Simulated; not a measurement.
K$_{2}$PtCl$_{4}$ squeezed and stretched

A database entry relaxed whole under r2SCAN (P4/mmm):

```yaml
crystal:
  lattice:
    - [7.03025, 0.00000, 0.00000]
    - [0.00000, 7.03025, 0.00000]
    - [0.00000, 0.00000, 4.12739]
  atoms:
    - { symbol: K, position: [0.00000, 0.50000, 0.50000] }
    - { symbol: K, position: [0.50000, 0.00000, 0.50000] }
    - { symbol: Pt, position: [0.00000, 0.00000, 0.00000] }
    - { symbol: Cl, position: [0.23286, 0.23286, 0.00000] }
    - { symbol: Cl, position: [0.76714, 0.23286, 0.00000] }
    - { symbol: Cl, position: [0.76714, 0.76714, 0.00000] }
    - { symbol: Cl, position: [0.23286, 0.76714, 0.00000] }
```

The cell was scaled uniformly, its shape held, and the atoms relaxed at each volume with plane-wave PAW DFT (r2SCAN, 500 eV, 4×4×8 Γ-centred mesh, fermi-dirac occupations of width 0.020 eV; no spin, no spin-orbit coupling). One row is withheld.

| volume (Å³/atom) | energy over the lowest (meV/atom) | pressure (GPa) | gap over mesh and path (eV) |
| --- | --- | --- | --- |
| 27.393 | 5.8 | 1.13 | 2.085 |
| 27.976 | 2.5 | 0.71 | 2.114 |
| 28.559 | 0.6 | 0.31 | 2.136 |
| 29.142 | 0.0 | 0.02 | 2.160 |
| 29.725 | 0.5 | -0.27 | 2.176 |
| 30.308 | ? | ? | ? |
| 30.890 | 4.2 | -0.74 | 2.205 |

Question: Fit the pressures of the other rows to the third-order Birch-Murnaghan form.

Answer: With f = [(V₀/V)^(2/3) − 1]/2 and P = 3B₀f(1 + 2f)^(5/2)[1 + 3(B₀′ − 4)f/2], least squares gives V₀ = 29.15 Å³ an atom, B₀ = 15.1 GPa and B₀′ = 5.8; the rows miss the fit by 0.02 GPa. The slope of the energies differs from these pressures by less than 0.05 GPa.

Question: How does the gap move with volume?

Answer: A parabola in ln(V/V₀) through the other rows has the slope dE_g/d ln V = +1.0 eV at V₀, so by B₀ the gap moves by -65 meV a GPa at this fixed shape: it narrows under pressure.

Question: What does the withheld row hold?

Answer: The fit gives -0.52 GPa at 30.308 Å³; the run gave -0.52 GPa and 1.9 meV an atom. Its gap is 2.191 eV, against 2.192 eV from the parabola.

Caveats: the shape of the cell was held, so B₀ is an upper bound where the axes differ in stiffness; 0 K, fixed nuclei; the symmetry was kept, and this need not be the phase that is stable at 0 K; one mesh for all volumes; r2SCAN gaps lie as a rule under measured ones; the slope of the gap can be off by tens of per cent, more where shallow d levels or spin-orbit coupling act on the edges; no spin-orbit coupling, which narrows gaps of heavier elements; pressure is positive in compression.

Run times: 8 timed runs behind this (inputs of 7 atoms) took 70 s to 2.1 min of wall time each (median 2 min), on 2 threads of Intel Xeon Platinum 8259CL (Skylake/Cascade Lake). Launch command: `dft run input.yaml --threads 2 --pin off --max-ram 5632MiB --backend cpu --events-out ev --progress --plain --runs-dir out`. The hosts were shared, and the program was a development build.
